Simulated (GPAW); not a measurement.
Crystal: GaN.

```xyz
4
Lattice="3.1800 0.0000 0.0000 -1.5900 2.7540 0.0000 0.0000 0.0000 5.1660" Properties=species:S:1:pos:R:3 pbc="T T T"
Ga    1.5900    0.9180    2.5830
Ga    0.0000    1.8360    0.0000
N     1.5900    0.9180    4.5203
N     0.0000    1.8360    1.9373
```

| Quantity | Value |
| --- | --- |
| Program | GPAW 26.7.0 |
| Task | relaxation of cell and atoms |
| Functional | revPBE |
| Potentials or basis | the program's PAW data sets (release 1.2.1) made for this functional |
| Cutoff | 800 eV |
| Basis | pw |
| k mesh | 7 × 7 × 4 |
| Occupations | fermi-dirac, width 0.05 eV |
| Spin | no spin polarisation |

At the start: pressure 18.4 GPa; volume 11.31 Å³/atom.

Q: Where does the relaxation end?

A: Over 6 steps the energy falls by 57.7 meV/atom and the volume is 12.33 Å³/atom (+9.0 %); space group P6_3mc (No. 186, to 0.05 Å).

Step by step:
| step | energy change (eV) | largest force (eV/Å) | pressure (GPa) | volume (Å³) |
| --- | --- | --- | --- | --- |
| 1 | 0.0000 | 0.1854 | 18.44 | 45.24 |
| 2 | -0.0700 | 0.0846 | 14.93 | 45.88 |
| 3 | -0.2258 | 0.1092 | 1.78 | 48.80 |
| 4 | -0.2301 | 0.0784 | 0.26 | 49.21 |
| 5 | -0.2308 | 0.0403 | -0.07 | 49.30 |
| 6 | -0.2309 | 0.0070 | -0.08 | 49.31 |

Final structure:
```yaml
crystal:
  lattice:
    - [3.27142, 0.00000, 0.00000]
    - [-1.63571, 2.83314, 0.00000]
    - [0.00000, 0.00000, 5.31979]
  atoms:
    - { symbol: Ga, position: [0.66667, 0.33333, 0.49890] }
    - { symbol: Ga, position: [0.33333, 0.66667, 0.99890] }
    - { symbol: N, position: [0.66667, 0.33333, 0.87609] }
    - { symbol: N, position: [0.33333, 0.66667, 0.37607] }
```

Caveat: the data sets keep Ga 3d, Li 1s and Be 1s frozen, and some such compounds lay over 1.5 % in volume off other programs; the real-space grid changes only in steps as the cell moves.

Cost: the revPBE cell relaxation behind this (4 atoms in its input) took 2.7 min on one thread of Arm Neoverse V1. The host was shared, so the time is rough.
